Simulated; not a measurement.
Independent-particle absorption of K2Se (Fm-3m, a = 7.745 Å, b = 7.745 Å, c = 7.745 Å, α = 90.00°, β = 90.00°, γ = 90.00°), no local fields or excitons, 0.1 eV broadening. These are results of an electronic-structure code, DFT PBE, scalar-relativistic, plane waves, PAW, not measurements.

Settings: cutoff 420 eV, Γ-centred mesh 6×6×6 on the computed 3-atom cell, Gaussian smearing of 0.02 eV; no spin polarisation. The spectrum is summed on a 9×9×9 mesh.

```xyz
3
Lattice="0.0000 3.8725 3.8725 3.8725 0.0000 3.8725 3.8725 3.8725 0.0000" Properties=species:S:1:pos:R:3 pbc="T T T"
K     1.9362    1.9362    1.9362
K     5.8087    5.8087    5.8087
Se    0.0000    0.0000    0.0000
```

(photon energy (eV), ε2,xx): (0.0, 0.00), (0.2, 0.00), (0.6, 0.00), (0.8, 0.00), (1.0, 0.00), (1.2, 0.00), (1.6, 0.00), (1.8, 0.00), (2.0, 0.00), (2.2, 0.20), (2.6, 1.12), (2.8, 1.30), (3.0, 1.44), (3.2, 1.59), (3.6, 3.38), (3.8, 3.75), (4.0, 3.74), (4.2, 5.19), (4.6, 0.80), (4.8, 2.40), (5.0, 6.28), (5.2, 5.24), (5.6, 5.53), (5.8, 4.42), (6.0, 3.41), (6.2, 2.82), (6.6, 1.28), (6.8, 1.79), (7.0, 1.71), (7.2, 2.27), (7.6, 2.56), (7.8, 4.02), (8.0, 3.02), (8.2, 2.77), (8.6, 0.64), (8.8, 0.70)

The strongest peak lies near 5.0 eV. ε∞ (xx, yy, zz) = 3.7, 3.7, 3.7.

Cost: 1 run of about 0.43 core-minutes, on Arm Neoverse V2 (shared hosts).